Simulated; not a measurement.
# TePt (R-3m): notebook

One crystal, TePt, is run at these levels: PBE+U; tasks: relaxation of cell and atoms.

Everything below comes from runs of the program. Logs are shortened: lines on timing, memory, paths and dates and some standing lists are left out, and cuts for length are marked.

**1. Starting point**

It takes space group R-3m (No. 166, trigonal). The conventional cell has a = 3.963 Å, b = 3.963 Å, c = 19.983 Å, α = 90.00°, β = 90.00°, γ = 120.00°. Pt (site symmetry 3m) has 3 Te at 2.59 Å and 3 Pt at 2.72 Å as nearest neighbours. Te (site symmetry 3m) is surrounded by 3 Pt at 2.59 Å.

**2. Relaxation of cell and atoms, PBE+U**

Contents of input.yaml:

```yaml
crystal:
  lattice:
    - [1.9815661262, 1.1440577364, 6.6610334788]
    - [-1.9815661262, 1.1440577364, 6.6610334788]
    - [0.0, -2.2881154728, 6.6610334788]
  atoms:
    - { symbol: Pt, position: [0.1296666667, 0.1296666667, 0.1296666667] }
    - { symbol: Pt, position: [0.8703333333, 0.8703333333, 0.8703333333] }
    - { symbol: Te, position: [0.402, 0.402, 0.402] }
    - { symbol: Te, position: [0.598, 0.598, 0.598] }
hamiltonian:
  xc: pbe
  pseudopotentials: { kind: paw }
  hubbard: { sites: [{ species: Pt, l: d, u_eff: 2.0 }] }
kpoints:
  mp_grid: { grid: [8, 8, 8] }
scf:
  occupations: { method: fermi_dirac, width: 0.05 }
output:
  forces: true
  stress: true
  eigenvalues: true
  write_density: true
  write_potential: true
  elf: true
  volumetric_format: npy
relax:
  f_tol: 0.01
  max_steps: 40
  cell: { stress_tol: 0.05 }
```

Potentials or basis: built-in PAW.

Launch:

```console
dft run input.yaml --threads 2 --pin off --max-ram 5632MiB --backend cpu --events-out ev --progress --plain --runs-dir out
```

Output:

```text
Warning: RAYON_NUM_THREADS=2 ignored (pool sized by the plan → 2); use --threads N
basis.fft_grid_basis auto: the FFT boxes are laid along the combinations [[1, -1, 0], [0, 1, 0], [0, -1, 1]] of the cell's own vectors, 3.963, 7.043 and 3.963 Å long. The dense box has 27×48×27 points. Along the cell's own vectors, as sized, it would have 48×48×48, 3.16 times as many. Of the 12 symmetry operations that the crystal satisfies within crystal.symmetry.tolerance (time reversal apart; of a slab, those that keep its plane) the dense box along the cell's own vectors carries 12, and the one as laid loses 8 of those. basis.fft_grid_basis: typed keeps the cell's own vectors: state it where this run's energies or levels are differenced outside the engine with another run's, or held beside a run that keeps those vectors. Those combinations have planes normal to reciprocal vector 3, as the cell's own vectors have. Each planar average written beside output.write_density, output.write_potential has a row for each plane of the box: 27. The volumetric files lie along those combinations, not along the cell's own vectors: a cube or XSF file states them, and fields.json those of NumPy files.
Pt: projections on atomic orbitals take those of the free atom [Kr 4d10 4f14] 5s2 5p6 5d9 6s1, of charge +0.00 (hamiltonian.pseudopotentials.projection_atoms); the dataset's partial waves leave at most 9.1e-5 of an orbital's norm unspanned inside its sphere
Te: projections on atomic orbitals take those of the free atom [Kr] 4d10 5s2 5p4, of charge +0.00 (hamiltonian.pseudopotentials.projection_atoms); the dataset's partial waves leave at most 7.8e-6 of an orbital's norm unspanned inside its sphere
Engine: dft, aarch64-unknown-linux-gnu
Pseudopotentials: kind: paw
Pseudopotential: Pt, paw, valence charge 18, recommended cutoff 420 eV (normal), Pt.paw
Pseudopotential: Te, paw, valence charge 16, recommended cutoff 420 eV (normal), Te.paw
Functional definition: PBE
  parameter kappa = 0.804
  parameter beta = 0.06672455060314922
  exchange = pbe_x(kappa = kappa, mu = beta*pi^2/3)
  correlation = pbe_c(beta = beta)
Crystal: 4 atoms, lattice volume = 90.604 Å³
Basis set: ecut = 420 eV, 1775 PW (Γ), FFT grids on a1−a2, a2, −a2+a3, exchange–correlation on 54×96×54 points (8 copies of the dense FFT grid, shifted against one another)
Bands: 41, of which v1, the nominal top of the filled ones, is band 34 counted from 1 (33 counted from 0)
Symmetry: 12 space group operations
Space group: R-3m (ITA 166), of the structure as read, at distance tolerance 4.5e-5 Å
k-points: 65 of 512
Non-local potential: Pt, projectors of the file, l = 0: 3, l = 1: 2, l = 2: 2, l = 3: 1
Non-local potential: Te, projectors of the file, l = 0: 2, l = 1: 2, l = 2: 2, l = 3: 2
PAW form: soft (Blöchl's): semilocal exchange-correlation on the pseudo side does not see the compensation charge
PAW one-centre angular grid: Pt, 590 points (default); XC on 64 Gauss nodes
PAW one-centre angular grid: Te, 590 points (default); XC on 64 Gauss nodes
Initial density: superposition of atomic densities (chi_scale 0.1, normalization cell, long waves of neutral atoms under a Hubbard term (reshape's long-wave potential 0.06 eV rms, cloud 2.74 Å wide))
Initial wavefunctions: pseudopotential atomic-orbital guess
Functional: x = pbe(κ = 0.804, μ = 0.2195149727645171), c = pbe(β = 0.06672455060314922)
SCF iter   1: F=—  HF=-39006.254617 eV  |F-HF|=—  |Δ(HF+E_count)|=         —  Δρ=6.30e-2  dr2=3.79e0  ethr=3.10e-3  ⟨swp⟩=6.4  Hψ=10467  notcnv=0  defer=2
preconditioner: auto → Kerker (q_TF=auto, 2.601 Å⁻¹)  [metal: Δε(μ)=0.022 eV  Ē_g=8.862 eV  σ=0.050 eV  W_gap=0.11  n_scr=28 (ndim 8)  ℏωp=22.1 eV  f_vac=0.009  D(μ)=2.32/eV (n_scr^D=16)]
SCF iter   2: F=—  HF=-39005.621700 eV  |F-HF|=—  |Δ(HF+E_count)|=   6.33e-1  Δρ=2.33e-2  dr2=2.70e-1  ethr=3.10e-3  ⟨swp⟩=2.0  Hψ=4272  notcnv=0  defer=111
SCF iter   3: F=—  HF=-39005.619887 eV  |F-HF|=—  |Δ(HF+E_count)|=   1.81e-3  Δρ=9.22e-3  dr2=5.67e-2  ethr=3.97e-4  ⟨swp⟩=2.0  Hψ=3736  notcnv=0  defer=111
SCF iter   4: F=—  HF=-39005.621938 eV  |F-HF|=—  |Δ(HF+E_count)|=   2.05e-3  Δρ=1.85e-3  dr2=6.59e-3  ethr=8.34e-5  ⟨swp⟩=2.0  Hψ=2893  notcnv=0  defer=111
SCF iter   5: F=—  HF=-39005.621555 eV  |F-HF|=—  |Δ(HF+E_count)|=   3.83e-4  Δρ=4.59e-4  dr2=7.42e-4  ethr=9.69e-6  ⟨swp⟩=2.2  Hψ=3688  notcnv=0  defer=111
SCF iter   6: F=—  HF=-39005.621487 eV  |F-HF|=—  |Δ(HF+E_count)|=   6.78e-5  Δρ=2.53e-4  dr2=1.70e-4  ethr=1.09e-6  ⟨swp⟩=2.9  Hψ=4279  notcnv=0  defer=111
SCF iter   7: F=—  HF=-39005.621484 eV  |F-HF|=—  |Δ(HF+E_count)|=   3.32e-6  Δρ=6.77e-5  dr2=9.60e-6  ethr=2.51e-7  ⟨swp⟩=2.0  Hψ=3243  notcnv=0  defer=111
[... 53 lines left out ...]
Initial wavefunctions: pseudopotential atomic-orbital guess (no wavefunctions were taken with the density)
iter 1 solved again at ethr=2.03e-7 eV; its pass at ethr=3.10e-3 eV (dr2=1.38e-4 eV) is discarded
SCF iter   1: F=—  HF=-39005.676902 eV  |F-HF|=—  |Δ(HF+E_count)|=         —  Δρ=2.92e-4  dr2=2.67e-6  ethr=2.03e-7  ⟨swp⟩=4.0  Hψ=17394  notcnv=0
preconditioner: auto → LDOS  [metal: Δε(μ)=0.031 eV  Ē_g=8.806 eV  σ=0.050 eV  W_gap=0.15  n_scr=28 (ndim 8)  ℏωp=21.6 eV  f_vac=0.024  D(μ)=2.10/eV (n_scr^D=16)  β→1.0]
SCF iter   2: F=—  HF=-39005.677672 eV  |F-HF|=—  |Δ(HF+E_count)|=   7.70e-4  Δρ=1.31e-5  dr2=1.11e-7  ethr=3.92e-9  ⟨swp⟩=2.0  Hψ=4867  notcnv=0
SCF iter   3: F=—  HF=-39005.677672 eV  |F-HF|=—  |Δ(HF+E_count)|=   8.85e-8  Δρ=3.61e-6  dr2=6.00e-9  ethr=1.63e-10  ⟨swp⟩=2.0  Hψ=4348  notcnv=0
SCF iter   4: F=—  HF=-39005.677672 eV  |F-HF|=—  |Δ(HF+E_count)|=   1.61e-8  Δρ=8.39e-7  dr2=5.10e-10  ethr=8.82e-12  ⟨swp⟩=2.0  Hψ=4351  notcnv=0
SCF iter   5: F=—  HF=-39005.677672 eV  |F-HF|=—  |Δ(HF+E_count)|=   1.10e-9  Δρ=2.68e-7  dr2=7.44e-11  ethr=1.00e-12  ⟨swp⟩=2.0  Hψ=3684  notcnv=0
SCF iter   6: F=-39005.677672 eV  HF=-39005.677672 eV  |F-HF|=2.91e-11  |Δ(HF+E_count)|=  2.91e-11  Δρ=4.78e-8  dr2=3.10e-12  ethr=1.00e-12  ⟨swp⟩=6.6  Hψ=12146  notcnv=0
SCF 6 converged in 6 iterations: F = -39005.677672 eV  dr2 = 3.10e-12
relax step   6: F+E_penalty+E_count = -39005.67767172 eV  Δ(F+E_penalty+E_count) = -1.125e-3 eV  max|allowed force component| = 2.898e-3 eV/Å  Δτ_max = 0.0000 Å  P = -0.012 GPa  Ω = 94.905 Å³  stress off target by 1.89e-2 GPa  SCF on the basis re-selected at this cell (its energy is not comparable with the rows above)  (6 SCF iters)
basis re-selected at this cell: Δ(F+E_penalty+E_count) = -1.125e-3 eV, ΔP = -0.010 GPa vs the last step (what re-selecting the basis moved, of the pressure what is left beyond the Pulay correction that the steps carried, after the strain that the cell walked since its last selection, with what the two solves' SCF thresholds leave and, on support functions, any second-order correction that the steps lacked; it is no measure of the basis error at this ecutwfc). This SCF's stress stands 1.89e-2 GPa from its target on what of the cell is left free (relax.cell.stress_tol is 5.00e-2 GPa) and its largest allowed force component is 2.90e-3 eV/Å (relax.f_tol is 1.00e-2 eV/Å): within both
SCF converged after 6 iterations
Free energy (F): -39005.677672 eV
Harris-Foulkes:  -39005.677672 eV  (|F-HF|=2.91e-11)
Internal energy: -39005.660598 eV  (E = F + TS)
E sigma→0 (E₀):  -39005.669135 eV
Entropy (-TS):   -0.017073 eV (-4.268 meV/atom)
Fermi energy:    13.540533 eV
--- Per-component energies (eV) ---
  E_band       = -987.138272
  E_kinetic    = 1640.179133
  E_local      = -7271.434100  (includes V_loc(G=0)·N_el)
  E_nonlocal   = -220.429059
  E_hartree    = 3517.118724
  E_xc         = -772.736714
  E_vxc        = -814.763039  (∫ρ·V_xc dr)
  E_hubbard    = 1.558261  (on-site DFT+U / exact-exchange correction)
  E_vhub       = -15.024161  (the Hubbard potential's part of the band-sum identity)
  E_paw        = -28234.505956  (= ΣΔE_a)
  E_vpaw       = -1339.904527  (= ΣTr[D̂ρ^β])
  E_aug_tail   = 0.000040  (compensation charges beyond the density's cutoff)
  E_ewald      = -7665.410928
  E_smearing   = -0.017073  (= −TS)
  E_closure    = -0.000000  (closes the sum)
  Σ components = -39005.677672   (vs F -39005.677672, Δ=0.00e0)
--- Forces (eV/Å), atoms counted from 1 ---
  atom   1  Pt     0.00000000     0.00000000    -0.00084051
  atom   2  Pt    -0.00000000    -0.00000000     0.00084051
  atom   3  Te     0.00000000    -0.00000000     0.00289777
  atom   4  Te    -0.00000000     0.00000000    -0.00289777
  max |Σ_I F_I| component: 2.89e-19 eV/Å
--- Stress (GPa, compression-positive) ---
       -0.018895      -0.000000      -0.000000
       -0.000000      -0.018895       0.000000
       -0.000000       0.000000       0.000656
  P = ⅓ Tr σ = -0.0124 GPa (-0.124 kbar)
--- Band table (eV; the first three rows and the last of 65) ---
  k-point 0: bands = ["-84.2649", "-84.2463", "-38.6297", "-38.6297", "-38.5108", "-38.5108", "-38.4559", "-38.3672", "-23.7725", "-23.7725", "-23.7706", "-23.7706", "-23.7485", "-23.7485", "-23.7462", "-23.7462", "-23.7396", "-23.7374", "0.6031", "1.9704", "7.0838", "8.0855", "8.0855", "8.4884", "8.4884", "8.8787", "10.3405", "10.3405", "11.1408", "11.1408", "11.4643", "14.2021", "14.2021", "14.2640", "14.8106", "16.1860", "16.1860", "18.1900", "19.7506", "19.9949", "19.9949"]
  k-point 1: bands = ["-84.2644", "-84.2471", "-38.6318", "-38.6295", "-38.5234", "-38.5089", "-38.4439", "-38.3677", "-23.7725", "-23.7721", "-23.7707", "-23.7701", "-23.7487", "-23.7485", "-23.7464", "-23.7459", "-23.7394", "-23.7371", "0.7468", "2.0162", "7.2167", "8.1037", "8.1192", "8.4268", "8.7013", "8.9439", "9.9546", "10.1371", "11.1169", "11.1448", "11.5089", "12.9629", "14.1164", "14.5281", "15.2542", "15.6460", "15.8150", "18.8647", "19.1919", "19.8954", "20.3666"]
  k-point 2: bands = ["-84.2629", "-84.2491", "-38.6367", "-38.6284", "-38.5453", "-38.5046", "-38.4230", "-38.3695", "-23.7727", "-23.7713", "-23.7709", "-23.7691", "-23.7494", "-23.7485", "-23.7467", "-23.7452", "-23.7387", "-23.7364", "1.1269", "2.1445", "7.4104", "7.7612", "8.2303", "8.7024", "9.0478", "9.2223", "9.7675", "9.8641", "10.9175", "10.9830", "11.3829", "11.8268", "12.9545", "13.8224", "14.7351", "15.1321", "16.7015", "17.9980", "18.9912", "20.2973", "21.1244"]
  k-point 64: bands = ["-84.2649", "-84.2463", "-38.6297", "-38.6297", "-38.5108", "-38.5108", "-38.4559", "-38.3672", "-23.7726", "-23.7726", "-23.7704", "-23.7704", "-23.7491", "-23.7491", "-23.7456", "-23.7456", "-23.7399", "-23.7372", "1.1308", "1.2176", "8.0582", "8.1069", "8.1069", "8.4484", "8.4484", "8.7512", "10.3462", "10.3462", "11.1460", "11.1460", "11.5641", "11.8627", "14.7200", "14.7200", "15.3965", "15.3965", "16.9000", "18.0398", "18.5498", "20.3686", "20.3686"]
Occupation matrices written to <dir>
--- Relaxed structure (5 steps of the walk, 4 accepted, 1 SCFs on fresh bases) ---
  F+E_penalty+E_count = -39005.67767172 eV   max|allowed force component| = 2.898e-3 eV/Å   (the final SCF, on the basis selected at the relaxed cell)
  cell:  # Å, volume = 94.9048 Å³
    - [2.012577019037413, 1.1619618837061043, 6.76382988836515]
    - [-2.012577019037413, 1.1619618837061043, 6.76382988836515]
    - [4.876688438046959e-34, -2.3239237674122086, 6.76382988836515]
  atoms:
    - { symbol: Pt, position: [0.13035542052918886, 0.13035542052918886, 0.13035542052918886] }
    - { symbol: Pt, position: [0.8696445794708111, 0.8696445794708111, 0.8696445794708111] }
    - { symbol: Te, position: [0.40308128194015524, 0.40308128194015524, 0.40308128194015524] }
    - { symbol: Te, position: [0.5969187180598448, 0.5969187180598448, 0.5969187180598448] }
```

It took 88 s on 2 threads of Arm Neoverse N1, shared host; peak memory 0.65 GiB.

What came out:

* Free energy: -39005.6777 eV
* Relaxed volume: 23.73 Å³/atom
* Relaxed cell: a = 7.152 Å, b = 7.152 Å, c = 7.152 Å, α = 32.69°, β = 32.69°, γ = 32.69°
* Space group after relaxing (to 0.05 Å): R-3m (No. 166)
* Energy gained by relaxing: 14.0 meV/atom
* Ionic steps: 5
* Pressure after relaxing: 0.0 GPa
* Band gap on the k mesh: none (metal or under the smearing width)

Forces in eV/Å, atoms in the order of the input:
```
Pt   0.000  0.000 -0.001
Pt   0.000  0.000  0.001
Te   0.000  0.000  0.003
Te   0.000  0.000 -0.003
```

The path:
| step | energy change (eV) | largest force (eV/Å) | volume (Å³) |
| --- | --- | --- | --- |
| 1 | 0.0000 | 0.4004 | 90.60 |
| 2 | -0.0544 | 0.0356 | 95.43 |
| 3 | -0.0550 | 0.0140 | 94.98 |
| 4 | -0.0551 | 0.0028 | 94.90 |
| 5 | -0.0562 | 0.0029 | 94.90 |

Final structure:
```cif
data_structure
_symmetry_space_group_name_H-M 'P 1'
_symmetry_Int_Tables_number 1
_cell_length_a 7.1519
_cell_length_b 7.1519
_cell_length_c 7.1519
_cell_angle_alpha 32.688
_cell_angle_beta 32.688
_cell_angle_gamma 32.688
_cell_volume 94.90
loop_
_atom_site_label
_atom_site_type_symbol
_atom_site_fract_x
_atom_site_fract_y
_atom_site_fract_z
_atom_site_occupancy
Pt1 Pt 0.13036 0.13036 0.13036 1
Pt2 Pt 0.86964 0.86964 0.86964 1
Te1 Te 0.40308 0.40308 0.40308 1
Te2 Te 0.59692 0.59692 0.59692 1
```

Levels at points of the mesh, in eV from the Fermi level:
| k point | band 31 | band 32 | band 33 | band 34 | band 35 | band 36 | band 37 | band 38 |
| --- | --- | --- | --- | --- | --- | --- | --- | --- |
| (0.00, 0.00, 0.00) | -2.08 | 0.66 | 0.66 | 0.72 | 1.27 | 2.65 | 2.65 | 4.65 |
| (0.00, 0.00, -0.50) | -2.87 | -2.24 | -2.17 | -0.97 | 0.36 | 1.27 | 2.06 | 3.74 |
| (0.00, -0.50, -0.50) | -2.69 | -2.16 | -1.60 | -1.25 | -1.24 | 2.33 | 3.77 | 4.78 |
| (-0.50, -0.50, -0.50) | -1.98 | -1.68 | 1.18 | 1.18 | 1.86 | 1.86 | 3.36 | 4.50 |

Eigenvalues of the final occupation matrices:
| site | spin | trace | eigenvalues |
| --- | --- | --- | --- |
| site 1 | 1 | 4.54 | 0.81 0.81 0.97 0.97 0.97 |
| site 2 | 1 | 4.54 | 0.81 0.81 0.97 0.97 0.97 |

Caveat: the plane-wave basis is chosen anew once the cell has moved, so the energies of steps on either side of that aren't comparable; U without spin polarisation on a metal has little footing; the U is typed as a test and isn't derived for this compound.

**3. Relaxation of cell and atoms, PBE+U**

Changes to input.yaml since step 2:

```diff
@@ -13,3 +13,3 @@
   pseudopotentials: { kind: paw }
-  hubbard: { sites: [{ species: Pt, l: d, u_eff: 2.0 }] }
+  hubbard: { sites: [{ species: Pt, l: d, u_eff: 3.0 }] }
 kpoints:
@@ -22,6 +22,2 @@
   eigenvalues: true
-  write_density: true
-  write_potential: true
-  elf: true
-  volumetric_format: npy
 relax:
```

Potentials or basis: built-in PAW.

Launch:

```console
dft run input.yaml --threads 2 --pin off --max-ram 5632MiB --backend cpu --events-out ev --progress --plain --runs-dir out
```

Run time: 72 s. Hardware: 2 threads of Arm Neoverse N1, shared host; peak memory 0.64 GiB.

Results (log left out):

| Item | Value |
| --- | --- |
| Free energy | -39004.9123 eV |
| Relaxed volume | 23.66 Å³/atom |
| Relaxed cell | a = 7.125 Å, b = 7.125 Å, c = 7.125 Å, α = 32.84°, β = 32.84°, γ = 32.84° |
| Space group after relaxing (to 0.05 Å) | R-3m (No. 166) |
| Energy gained by relaxing | 14.1 meV/atom |
| Ionic steps | 4 |
| Pressure after relaxing | 0.0 GPa |
| Largest force after relaxing | 0.009 eV/Å |
| Band gap on the k mesh | none (metal or under the smearing width) |

Forces on the atoms (eV/Å):
```
Pt   0.000  0.000 -0.009
Pt   0.000  0.000  0.009
Te   0.000  0.000  0.007
Te   0.000  0.000 -0.007
```

The path:
```
step  energy change (eV)  largest force (eV/Å)  volume (Å³)
   1              0.0000                0.4142        90.60
   2             -0.0550                0.0428        94.91
   3             -0.0553                0.0095        94.66
   4             -0.0564                0.0094        94.66
```

Final structure:
```
Pt Te
1.0
     2.01427    1.16294    6.73479
    -2.01427    1.16294    6.73479
     0.00000   -2.32587    6.73479
Pt Te
2 2
Direct
  0.13023 0.13023 0.13023
  0.86977 0.86977 0.86977
  0.40278 0.40278 0.40278
  0.59722 0.59722 0.59722
```

Levels at points of the mesh, in eV from the Fermi level:
```
              k point  band 32  band 33  band 34  band 35  band 36  band 37
   (0.00, 0.00, 0.00)     0.65     0.65     0.76     1.33     2.64     2.64
  (0.00, 0.00, -0.50)    -2.48    -2.26    -0.93     0.38     1.22     2.12
 (0.00, -0.50, -0.50)    -2.38    -1.60    -1.27    -1.24     2.33     3.85
(-0.50, -0.50, -0.50)    -1.73     1.20     1.20     1.81     1.81     3.42
```

Eigenvalues of the final occupation matrices:
```tsv
site	spin	trace	eigenvalues
site 1	1	4.55	0.82 0.82 0.97 0.97 0.98
site 2	1	4.55	0.82 0.82 0.97 0.97 0.98
```

Caveat: the plane-wave basis is chosen anew once the cell has moved, so the energies of steps on either side of that aren't comparable; U without spin polarisation on a metal has little footing; the U is typed as a test and isn't derived for this compound. The run has no spin-orbit coupling, so splittings on Pt, Te are missing.

(Continued in part 2 of 3.)
